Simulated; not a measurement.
A 2-atom cell of MgSe started from a crystallographic database, relaxed with r2SCAN. It is cubic, Fm-3m (No. 225); a = 5.473 Å in the conventional setting, 20.49 Å³ an atom. Mg is surrounded by 6 Se at 2.74 Å; Se is surrounded by 6 Mg at 2.74 Å.

The axes x, y and z are those of this cell:
```
CELL_PARAMETERS angstrom
0.00000 2.73628 2.73628
2.73628 0.00000 2.73628
2.73628 2.73628 0.00000
ATOMIC_POSITIONS crystal
Mg 0.00000 0.00000 0.00000
Se 0.50000 0.50000 0.50000
```

Unstrained: With PBE the valence top lies at Γ and the conduction bottom at X, 1.805 eV higher; the smallest vertical gap, at Γ, is 2.529 eV. r2SCAN gives an indirect gap of 2.477 eV, from Γ to X; the least direct gap is 3.438 eV at Γ. With HSE06 the valence top lies at Γ and the conduction bottom at X, 2.656 eV higher; the smallest vertical gap, at Γ, is 3.525 eV. Meshes: PBE 8×8×8, r2SCAN 8×8×8, HSE06 6×6×6. Strains are changes of length per length. After each strain the atoms were relaxed again with r2SCAN within the symmetry that the strain leaves, so tilts or polar shifts that break it weren't tested; points keep the names that they have in the unstrained zone. The values are computed, spin-unpolarised, and not measurements.

Problem. Apply epitaxial -5.75 % in the xy plane, free normal strain +3.79 %. How far does the gap move, against the unstrained cell?

Solution. PBE: the gap goes from 1.805 to 1.618 eV (-0.187 eV); with r2SCAN the top three valence levels at Γ, degenerate before, become 1+2 from the top over 359 meV. r2SCAN: the gap goes from 2.477 to 2.291 eV (-0.186 eV). HSE06: the gap goes from 2.656 to 2.454 eV (-0.202 eV). The r2SCAN energy rises by 75.0 meV an atom.

Problem. Estimate what uniaxial +4.86 % along x, other directions held does to the gap.

Solution. PBE: the gap goes from 1.805 to 1.539 eV (-0.266 eV); with r2SCAN the top three valence levels at Γ, degenerate before, become 1+2 from the top over 212 meV. r2SCAN: the gap goes from 2.477 to 2.203 eV (-0.274 eV). HSE06: the gap goes from 2.656 to 2.359 eV (-0.297 eV). The r2SCAN energy rises by 15.6 meV an atom.

Problem. Apply uniaxial +5.75 % along z, other directions held. How far does the gap move, against the unstrained cell?

Solution. PBE: the gap goes from 1.805 to 1.501 eV (-0.304 eV); with r2SCAN the top three valence levels at Γ, degenerate before, become 1+2 from the top over 243 meV. r2SCAN: the gap goes from 2.477 to 2.164 eV (-0.313 eV). HSE06: the gap goes from 2.656 to 2.317 eV (-0.339 eV). The r2SCAN energy rises by 21.1 meV an atom.

Problem. Estimate what isotropic -5.64 % on every length does to the gap.

Solution. PBE: the gap goes from 1.805 to 2.087 eV (+0.282 eV). r2SCAN: the gap goes from 2.477 to 2.769 eV (+0.292 eV). HSE06: the gap goes from 2.656 to 2.982 eV (+0.326 eV). The r2SCAN energy rises by 144.6 meV an atom.

Spin-orbit coupling is left out.

The meshes of the hybrids are coarse, so their gaps aren't converged to the digits shown.

The splittings at Γ are without spin-orbit coupling, which regroups them where it is of like size or larger.

Wall times with 2 atoms in the input: PBE single point (5 runs), 1.1 to 1.8 s each; r2SCAN single point (5 runs), 2.3 to 3.9 s each; HSE06 single point (5 runs), 37 to 58 s each. They ran on 4 threads of Arm Neoverse N1. Launch command: `dft run input.yaml --threads 4 --pin off --max-ram 4608MiB --backend cpu --events-out ev --progress --plain --runs-dir out`. The times give a sense of scale, and aren't a controlled comparison. The hosts were shared with other jobs. The program was a development build.
